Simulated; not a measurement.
BaO:

```xyz
4
Lattice="3.8186 0.0000 0.0000 -1.9093 3.3070 0.0000 0.0000 0.0000 6.6542" Properties=species:S:1:pos:R:3 pbc="T T T"
Ba    1.9093    1.1023    4.9906
Ba    0.0000    2.2047    1.6635
O     0.0000    0.0000    0.0000
O     0.0000    0.0000    3.3271
```

The cell comes from a database or a generator and needn't be the stable form of this composition.

Base run:

* Program: an electronic-structure code
* Functional: r2SCAN
* Potentials or basis: all-electron LAPW, scalar-relativistic
* Cutoff: 180 eV (chosen from the basis error)
* Basis error allowed: 0.002 eV/atom
* k mesh: 8 × 8 × 4
* Occupations: fermi-dirac, width 0.05 eV
* Spin: no spin polarisation

Its results: band gap on the k mesh 2.88 eV, indirect (least direct gap 2.92 eV); pressure -1.6 GPa.

**Question.** The run is repeated on the same cell with these changes: functional from r2SCAN to PBE. What comes out?

**Answer.** Band gap on the k mesh 2.51 eV, indirect (least direct gap 2.56 eV); pressure -0.3 GPa.

r2SCAN gives the wider gap, since meta-GGAs in the generalised Kohn-Sham scheme recover part of the derivative discontinuity.

Caveats: spin-orbit coupling is left out, which moves the levels of the heavy elements.

Wall times with 4 atoms in the input: PBE band structure, 17 s; r2SCAN band structure, 19 s. They ran on 2 threads of Arm Neoverse V1. Launch command: `dft run input.yaml --threads 2 --pin off --max-ram 6144MiB --backend cpu --events-out ev --progress --plain --runs-dir out`. This isn't a like-for-like benchmark. The hosts were shared, and the program was a development build.
